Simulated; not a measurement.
# NaCoO2 (R-3m): a series of runs, part 2 of 2

## (3) Relaxation of cell and atoms, PBEsol, collinear spin, ferromagnetic start, target pressure 5 GPa, at which the enthalpy is minimised

Input file input.yaml:

```yaml
crystal:
  lattice:
    - [1.4406845822, 0.8317796313, 5.146655142]
    - [-1.4406845822, 0.8317796313, 5.146655142]
    - [0.0, -1.6635592627, 5.146655142]
  atoms:
    - { symbol: Co, position: [0.5, 0.5, 0.5], spin: 2.0 }
    - { symbol: Na, position: [0.0, 0.0, 0.0] }
    - { symbol: O, position: [0.76940706, 0.76940706, 0.76940706] }
    - { symbol: O, position: [0.23059294, 0.23059294, 0.23059294] }
kpoints:
  mp_grid: { grid: [11, 11, 11] }
scf:
  occupations: { method: fermi_dirac, width: 0.05 }
hamiltonian:
  xc: pbesol
  pseudopotentials: { kind: all_electron, lapw: { basis_error: 0.002 } }
magnetization:
  spin_polarized: true
output:
  forces: true
  stress: true
relax:
  f_tol: 0.01
  max_steps: 60
  cell: { p_target: 5 }
```

Potentials or basis: all-electron LAPW, scalar-relativistic.

The run is started by

```sh
$ dft run input.yaml --threads 4 --pin off --max-ram 12288MiB --backend cpu --events-out ev --progress --plain --runs-dir out
```

Output:

```text
Warning: RAYON_NUM_THREADS=4 ignored (pool sized by the plan → 4); use --threads N
The last accepted step is kept in <dir> (removed where the run ends without a failure and the disk answers)
LAPW: plane waves up to 10.711 Å⁻¹, error target 2.0e-3 eV per atom; small_component_spin mean_spin; O in spheres of 0.842 Å, 8 of its electrons in bands, Dirac shells []; Na in spheres of 1.035 Å, 9 of its electrons in bands, Dirac shells []; Co in spheres of 1.035 Å, 17 of its electrons in bands, Dirac shells [] (how accurate: hamiltonian.pseudopotentials.lapw.basis_error, Limitations)
Engine: dft, aarch64-unknown-linux-gnu
Pseudopotentials: kind: all_electron
Pseudopotential: Co, LAPW, valence charge 17, lapw/all_electron/scalar/gaussian/Co, Koelling and Harmon's equation, gaussian nucleus
Pseudopotential: Na, LAPW, valence charge 9, lapw/all_electron/scalar/gaussian/Na, Koelling and Harmon's equation, gaussian nucleus
Pseudopotential: O, LAPW, valence charge 8, lapw/all_electron/scalar/gaussian/O, Koelling and Harmon's equation, gaussian nucleus
Functional definition: PBEsol
  exchange = pbesol_x
  correlation = pbesol_c
Crystal: 4 atoms, lattice volume = 37.004 Å³
Basis set: ecut = 437.09241709329035 eV, 773 PW (Γ), FFT grids on a1−a3, a2−a3, a3, exchange–correlation at level 2
Bands: 27, of which v1, the nominal top of the filled ones, is band 21 counted from 1 (20 counted from 0)
Symmetry: 12 space group operations
Space group: R-3m (ITA 166), of the structure as read, at distance tolerance 3.3e-5 Å
Magnetic group: BNS 166.97 (UNI 1327), of the structure as read, at distance tolerance 3.3e-5 Å
k-points: 146 of 1331
Non-local potential: Co, projectors of the file, none
Non-local potential: Na, projectors of the file, none
Non-local potential: O, projectors of the file, none
Initial density: superposition of atomic densities (chi_scale 0.1, normalization cell, long waves kept (reshape's long-wave potential 0.16 eV rms))
Starting moments: Σ|m| = 2 μB on 1 of 4 sites
Initial wavefunctions: plane waves of lowest kinetic energy (no species holds an atomic orbital)
[... 92 lines left out ...]
Internal energy: -46377.896878 eV  (E = F + TS)
E sigma→0 (E₀):  -46377.896882 eV
Entropy (-TS):   -0.000007 eV (-0.002 meV/atom)
Fermi energy:    12.091259 eV
--- Per-component energies (eV) ---
  E_band       = -2450.126422
  E_kinetic    = 46933.143300
  E_xc         = -2424.632961
  E_electrostatic = -90886.407217  (all electrons and nuclei)
  E_smearing   = -0.000007  (= −TS)
  E_closure    = 0.000000  (closes the sum)
  E_atoms      = -46351.622102  (free atoms, spherical and without spin; not in F)
  Σ components = -46377.896885   (vs F -46377.896885, Δ=0.00e0)
  Basis errors (estimates in eV, not in F): energy 7.2e-4 per atom: plane waves 6.2e-4 (3.6e-4 summed), levels above the bands 1.3e-102, relativity 8.4e-8, radial functions 9.9e-5, core shells 3.8e-7; eigenvalues (radial functions only) 1.2e-5; not estimated: angular momenta, meshes, grids; target (lapw.basis_error) 2.0e-3; muffin-tin radii O 0.833 Å, Na 1.024 Å, Co 1.024 Å
--- Forces (eV/Å), atoms counted from 1 ---
  atom   1  Co     0.00000000    -0.00000000     0.00000000
  atom   2  Na     0.00000000    -0.00000000     0.00000000
  atom   3  O      0.00000000     0.00000000    -0.00011260
  atom   4  O      0.00000000    -0.00000000     0.00011260
  max |Σ_I F_I| component: 5.78e-19 eV/Å
--- Stress (GPa, compression-positive) ---
        4.995709       0.000000       0.000000
        0.000000       4.995709       0.000000
       -0.000000       0.000000       4.991971
  P = ⅓ Tr σ = 4.9945 GPa (49.945 kbar)
--- Relaxed structure (4 steps of the walk, 4 accepted, 1 SCFs on fresh bases) ---
  F+E_penalty+E_count = -46377.89688527 eV   max|allowed force component| = 1.126e-4 eV/Å   (the final SCF, on the basis selected at the relaxed cell)
  cell:  # Å, volume = 35.8922 Å³
    - [1.4329189271828182, 0.8272961283195682, 5.046217146883519]
    - [-1.4329189271828182, 0.8272961283195682, 5.046217146883519]
    - [2.3817144158477964e-34, -1.654592256688161, 5.046217146875482]
  atoms:
    - { symbol: Co, position: [0.49999999999999994, 0.49999999999999994, 0.5] }
    - { symbol: Na, position: [4.213230312062385e-20, 4.213230312062386e-20, 4.213230311889814e-20] }
    - { symbol: O, position: [0.7699752126384886, 0.7699752126384886, 0.7699752126384887] }
    - { symbol: O, position: [0.2300247873615114, 0.2300247873615114, 0.2300247873615114] }
```

Run time: 4.1 min. Hardware: 4 threads of Arm Neoverse N1, shared host; peak memory 1.3 GiB.

Results:

* Free energy: -46377.8969 eV
* Relaxed volume: 8.97 Å³/atom
* Relaxed cell: a = 5.311 Å, b = 5.311 Å, c = 5.311 Å, α = 31.31°, β = 31.31°, γ = 31.31°
* Space group after relaxing (to 0.05 Å): R-3m (No. 166)
* Energy change on relaxing (the enthalpy is what falls): +1.6 meV/atom
* Ionic steps: 5
* Pressure after relaxing: 5.0 GPa
* Band gap on the k mesh: 0.91 eV
* Net moment: 0.00 μB per cell
* Absolute moment: 0.00 μB per cell

Step by step:
```tsv
step	energy change (eV)	largest force (eV/Å)	volume (Å³)
1	0.0000	0.4402	37.00
2	-0.0050	0.2122	36.50
3	0.0071	0.0118	35.87
4	0.0063	0.0001	35.89
5	0.0063	0.0001	35.89
```

Final structure:
```cif
data_structure
_symmetry_space_group_name_H-M 'P 1'
_symmetry_Int_Tables_number 1
_cell_length_a 5.3106
_cell_length_b 5.3106
_cell_length_c 5.3106
_cell_angle_alpha 31.308
_cell_angle_beta 31.308
_cell_angle_gamma 31.308
_cell_volume 35.89
loop_
_atom_site_label
_atom_site_type_symbol
_atom_site_fract_x
_atom_site_fract_y
_atom_site_fract_z
_atom_site_occupancy
Co1 Co 0.50000 0.50000 0.50000 1
Na1 Na 0.00000 0.00000 0.00000 1
O1 O 0.76998 0.76998 0.76998 1
O2 O 0.23002 0.23002 0.23002 1
```

Caveat: the starting moments collapsed, and a magnetic state may lie lower; an odd mesh through Γ misses points on the zone boundary, where band edges often lie; the starting moments weren't kept.

## (4) Relaxation of cell and atoms, PBEsol, collinear spin, ferromagnetic start, target pressure 10 GPa, at which the enthalpy is minimised

input.yaml, as its differences from that of step 3:

```diff
@@ -25,2 +25,2 @@
   max_steps: 60
-  cell: { p_target: 5 }
+  cell: { p_target: 10 }
```

The run is started by

```sh
$ dft run input.yaml --threads 4 --pin off --max-ram 12288MiB --backend cpu --events-out ev --progress --plain --runs-dir out
```

Run time: 4.7 min. Hardware: 4 threads of Arm Neoverse N1, shared host; peak memory 1.4 GiB.

Results (log left out):

* Free energy: -46377.8517 eV
* Relaxed volume: 8.73 Å³/atom
* Relaxed cell: a = 5.244 Å, b = 5.244 Å, c = 5.244 Å, α = 31.48°, β = 31.48°, γ = 31.48°
* Space group after relaxing (to 0.05 Å): R-3m (No. 166)
* Energy change on relaxing (the enthalpy is what falls): +12.9 meV/atom
* Ionic steps: 6
* Pressure after relaxing: 10.0 GPa
* Band gap on the k mesh: 0.96 eV
* Net moment: 0.00 μB per cell
* Absolute moment: 0.00 μB per cell

The path:
```tsv
step	energy change (eV)	largest force (eV/Å)	volume (Å³)
1	0.0000	0.4402	37.00
2	0.0065	0.2178	35.97
3	0.0583	0.0151	34.81
4	0.0510	0.0123	34.93
5	0.0515	0.0014	34.92
6	0.0514	0.0014	34.92
```

Final structure:
```
Co Na O
1.0
     1.42267    0.82138    4.98040
    -1.42267    0.82138    4.98040
     0.00000   -1.64275    4.98040
Co Na O
1 1 2
Direct
  0.50000 0.50000 0.50000
  0.00000 0.00000 0.00000
  0.76920 0.76920 0.76920
  0.23080 0.23080 0.23080
```

Caveat: the starting moments collapsed, and a magnetic state may lie lower; an odd mesh through Γ misses points on the zone boundary, where band edges often lie; the starting moments weren't kept.
